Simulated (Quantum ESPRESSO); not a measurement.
Crystal: IrPt.

```
Pt Ir
1.0
     1.39242    0.80392    4.49970
    -1.39242    0.80392    4.49970
     0.00000   -1.60783    4.49970
Pt Ir
1 1
Direct
  0.50000 0.50000 0.50000
  0.00000 0.00000 0.00000
```

The cell comes from a database or a generator and needn't be the stable form of this composition.

| Quantity | Value |
| --- | --- |
| Program | Quantum ESPRESSO 7.5 |
| Task | single point |
| Functional | PBEsol |
| Potentials or basis | GBRV 1.5 PBEsol |
| Cutoff | 612 eV |
| Density cutoff | 4898 eV |
| k mesh | 11 × 11 × 11 |
| Occupations | fermi-dirac, width 0.05 eV |
| Spin | no spin polarisation |

On this cell: pressure -12.4 GPa; largest force under 0.003 eV/Å; band gap on the k mesh none (metal or under the smearing width).

The same run follows on a disturbed copy (atoms moved at random, drawn with an rms of 0.05 Å):

```
CELL_PARAMETERS angstrom
1.39242 0.80392 4.49970
-1.39242 0.80392 4.49970
0.00000 -1.60783 4.49970
ATOMIC_POSITIONS crystal
Pt 0.49247 0.50926 0.50290
Ir 0.01490 0.99931 0.99567
```

Problem. What does the disturbed cell give?

Solution. The energy (extrapolated to zero smearing) moves by +4.0 meV/atom; pressure -12.2 GPa; largest force 0.340 eV/Å; band gap on the k mesh none (metal or under the smearing width).

Forces on the atoms (eV/Å):
```
Pt   0.168  0.080  0.285
Ir  -0.168 -0.080 -0.285
```

Stress tensor (GPa, compression positive):
```
-12.76  -0.07   0.07
 -0.07 -12.70   0.01
  0.07   0.01 -11.13
```

Run times: of two timed runs behind this (PBEsol single point; inputs of 2 atoms), the shorter took 79 s of wall time and the longer 5.3 min, on 2 MPI ranks of Arm Neoverse V1. Launch command of the longer: `OMP_NUM_THREADS=1 mpirun -n 2 pw.x -nk 2 -in pw.in > pw.out`. The hosts were shared, so the times are rough.
